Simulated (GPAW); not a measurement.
## PtS in GPAW: convergence with plane-wave cutoff (eV)

PtS:

```
CELL_PARAMETERS angstrom
3.49446 0.00000 0.00000
0.00000 3.49446 0.00000
0.00000 0.00000 6.11629
ATOMIC_POSITIONS crystal
Pt 0.00000 0.50000 0.00000
Pt 0.50000 0.00000 0.50000
S 0.00000 0.00000 0.25000
S 0.00000 0.00000 0.75000
```

The cell comes from a database or a generator and needn't be the stable form of this composition.

```yaml
Program: GPAW 26.7.0
Task: convergence study
Functional: PBE
Potentials_or_basis: GPAW PAW data sets (gpaw-data 1.2.1), newer versions
Cutoff: 200 eV
Basis: pw
k_mesh: 5 × 5 × 3
Occupations: fermi-dirac, width 0.05 eV
Spin: no spin polarisation
```

These are the settings of the first run; the series varies plane-wave cutoff (eV), with any setting tied to it.

Hardware: 1 thread of Arm Neoverse V1, with other jobs on the host.

```tsv
plane-wave cutoff (eV)	energy less the tightest run, at zero smearing (meV/atom)	pressure (GPa)	gap on the mesh (eV)	SCF cycles	CPU time (s)	peak memory (GiB)
200	564.92	-0.84	0.921	11	10	0.13
250	354.86	-3.52	0.896	11	14	0.14
300	170.76	-2.55	0.869	11	15	0.14
350	62.72	-0.05	0.867	11	18	0.15
400	18.36	1.70	0.861	11	27	0.16
500	1.53	2.70	0.860	12	28	0.17
600	0.41	2.77	0.860	12	36	0.19
800	0.06	2.77	0.860	12	60	0.23
1000	0.00	2.77	0.860	11	80	0.27
```

Against the tightest run, the energy stays within 1 meV/atom from 600 on; the pressure stays within 0.1 GPa from 500 on; the gap on the mesh stays within 0.01 eV from 300 on. The tightest run that finished is the yardstick and may itself not be fully converged.

Caveat, for the tightest run too: the k mesh is coarse; spin-orbit coupling is left out, which moves the levels of the heavy elements; an odd mesh through Γ misses points on the zone boundary, where band edges often lie.
